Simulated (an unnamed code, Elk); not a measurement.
Files that Elk wrote for MgAu, in atomic units. The calculation used DFT, PBE, all-electron APW+lo, Dirac cores, scalar-relativistic bands (Elk 11.2.3 with local patches).

```xyz
2
Lattice="3.2590 0.0000 0.0000 0.0000 3.2590 0.0000 0.0000 0.0000 3.2590" Properties=species:S:1:pos:R:3 pbc="T T T"
Mg    1.6295    1.6295    1.6295
Au    0.0000    0.0000    0.0000
```

The cell is COD entry 9008804, as deposited and not checked against the literature; nothing was relaxed.

Numerical set-up: a Γ-centred 10×10×10 k mesh, Fermi–Dirac smearing of 0.0544 eV, R·Kmax = 8 on the mean sphere radius, lmax = 10, no spin polarisation; Elk's stock basis has no local orbital for empty d or f shells, so empty levels can lie too high; the unnamed code's LAPW agrees with Elk's plain run of this crystal in finding no gap (where the two part, Elk's levels and gaps are left out).

LINENGY.OUT

```
Species : 1 (Mg), atom : 1
 APW functions :
  l = 0, energy derivative = 0 :   0.1500000000    
  l = 1, energy derivative = 0 :   0.1500000000    
  l = 2, energy derivative = 0 :   0.1500000000    
  l = 3, energy derivative = 0 :   0.1500000000    
  l = 4, energy derivative = 0 :   0.1500000000    
  l = 5, energy derivative = 0 :   0.1500000000    
  l = 6, energy derivative = 0 :   0.1500000000    
  l = 7, energy derivative = 0 :   0.1500000000    
  l = 8, energy derivative = 0 :   0.1500000000    
  l = 9, energy derivative = 0 :   0.1500000000    
  l = 10, energy derivative = 0 :   0.1500000000    
 local-orbital functions :
  l.o. = 1, l = 0, energy derivative = 0 :   0.1500000000    
  l.o. = 1, l = 0, energy derivative = 1 :   0.1500000000    
  l.o. = 2, l = 1, energy derivative = 0 :   0.1500000000    
  l.o. = 2, l = 1, energy derivative = 1 :   0.1500000000    
  l.o. = 3, l = 0, energy derivative = 0 :   0.1500000000    
  l.o. = 3, l = 0, energy derivative = 0 :   -2.517230019    
  l.o. = 4, l = 1, energy derivative = 0 :   0.1500000000    
  l.o. = 4, l = 1, energy derivative = 0 :   -1.295029399    
  l.o. = 5, l = 1, energy derivative = 0 :   0.1500000000    
  l.o. = 5, l = 1, energy derivative = 1 :   0.1500000000    
  l.o. = 5, l = 1, energy derivative = 2 :   0.1500000000    
Species : 2 (Au), atom : 1
 APW functions :
  l = 0, energy derivative = 0 :   0.1500000000    
  l = 1, energy derivative = 0 :   0.1500000000    
  l = 2, energy derivative = 0 :   0.1500000000    
  l = 3, energy derivative = 0 :   0.1500000000    
  l = 4, energy derivative = 0 :   0.1500000000    
  l = 5, energy derivative = 0 :   0.1500000000    
  l = 6, energy derivative = 0 :   0.1500000000    
  l = 7, energy derivative = 0 :   0.1500000000    
  l = 8, energy derivative = 0 :   0.1500000000    
  l = 9, energy derivative = 0 :   0.1500000000    
  l = 10, energy derivative = 0 :   0.1500000000    
 local-orbital functions :
  l.o. = 1, l = 0, energy derivative = 0 :   0.1500000000    
  l.o. = 1, l = 0, energy derivative = 1 :   0.1500000000    
  l.o. = 2, l = 1, energy derivative = 0 :   0.1500000000    
  l.o. = 2, l = 1, energy derivative = 1 :   0.1500000000    
  l.o. = 3, l = 2, energy derivative = 0 :   0.1500000000    
  l.o. = 3, l = 2, energy derivative = 1 :   0.1500000000    
  l.o. = 4, l = 3, energy derivative = 0 :   0.1500000000    
  l.o. = 4, l = 3, energy derivative = 1 :   0.1500000000    
  l.o. = 5, l = 3, energy derivative = 0 :   0.1500000000    
  l.o. = 5, l = 3, energy derivative = 0 :   -2.642768380    
  l.o. = 6, l = 1, energy derivative = 0 :   0.1500000000    
  l.o. = 6, l = 1, energy derivative = 0 :   -1.845620221    
  l.o. = 7, l = 2, energy derivative = 0 :   0.1500000000    
  l.o. = 7, l = 2, energy derivative = 0 :   0.1282668971    
  l.o. = 8, l = 3, energy derivative = 0 :   0.1500000000    
  l.o. = 8, l = 3, energy derivative = 1 :   0.1500000000    
  l.o. = 8, l = 3, energy derivative = 2 :   0.1500000000
```

EVALCORE.OUT

```
Species :    1 (Mg), atom :    1
 n =  1, l =  0, k =  1 :   -45.86776912    
Species :    2 (Au), atom :    1
 n =  1, l =  0, k =  1 :   -2963.794726    
 n =  2, l =  0, k =  1 :   -522.2486824    
 n =  2, l =  1, k =  1 :   -500.7116094    
 n =  2, l =  1, k =  2 :   -433.2409965    
 n =  3, l =  0, k =  1 :   -123.0074535    
 n =  3, l =  1, k =  1 :   -113.3430029    
 n =  3, l =  1, k =  2 :   -98.45251520    
 n =  3, l =  2, k =  2 :   -82.44445247    
 n =  3, l =  2, k =  3 :   -79.24469101    
 n =  4, l =  0, k =  1 :   -26.44094352    
 n =  4, l =  1, k =  1 :   -22.32114868    
 n =  4, l =  1, k =  2 :   -18.75007740    
 n =  4, l =  2, k =  2 :   -12.01950835    
 n =  4, l =  2, k =  3 :   -11.35448246    
 n =  5, l =  0, k =  1 :   -3.633952651
```

(1) The reference level, the Fermi level, lies at 0.26869 Ha. How far below it, in eV, is the 1s level of the first atom?

Answers

(1) 1255.4 eV.

Wall time with 2 atoms in the input: unnamed code, 53 s, on one thread (processor not recorded). The unnamed code was a development build.
